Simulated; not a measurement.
Crystal: LaS.

```
CELL_PARAMETERS angstrom
0.00000 2.92700 2.92700
2.92700 0.00000 2.92700
2.92700 2.92700 0.00000
ATOMIC_POSITIONS crystal
La 0.00000 0.00000 0.00000
S 0.50000 0.50000 0.50000
```

Base run:

| Quantity | Value |
| --- | --- |
| Program | unnamed code |
| Functional | PBE |
| Potentials or basis | built-in PAW |
| Cutoff | 420 eV (not typed: the program's choice for these potentials) |
| k mesh | 6 × 6 × 6 |
| Occupations | fermi-dirac, width 0.05 eV |
| Spin | spin-orbit coupling, no magnetisation |

Its results: band gap on the k mesh none (metal or under the smearing width); pressure 1.1 GPa.

**Question.** The run is repeated on the same cell with these changes: functional from PBE to PBE0; k mesh from 6 × 6 × 6 to 4 × 4 × 4. What comes out?

**Answer.** Band gap on the k mesh none (metal or under the smearing width); pressure 0.2 GPa.

Several settings changed at once, so the effect can't be laid on one alone.

Caveats: some runs use coarse meshes; the magnetic or orbital state may not be the lowest (some runs); the PAW data sets come from PBE, with cores solved anew for the run's functional, which leaves a small shift of forces and pressure (some runs); the thresholds are loose for stress (some runs).

Wall-clock times with 2 atoms in the input: PBE band structure with spin-orbit coupling, 13 s; PBE0 single point with spin-orbit coupling, 92 s. They ran on 2 threads of Arm Neoverse V1. This isn't a like-for-like benchmark. The hosts were shared with other jobs. The program was a development build.
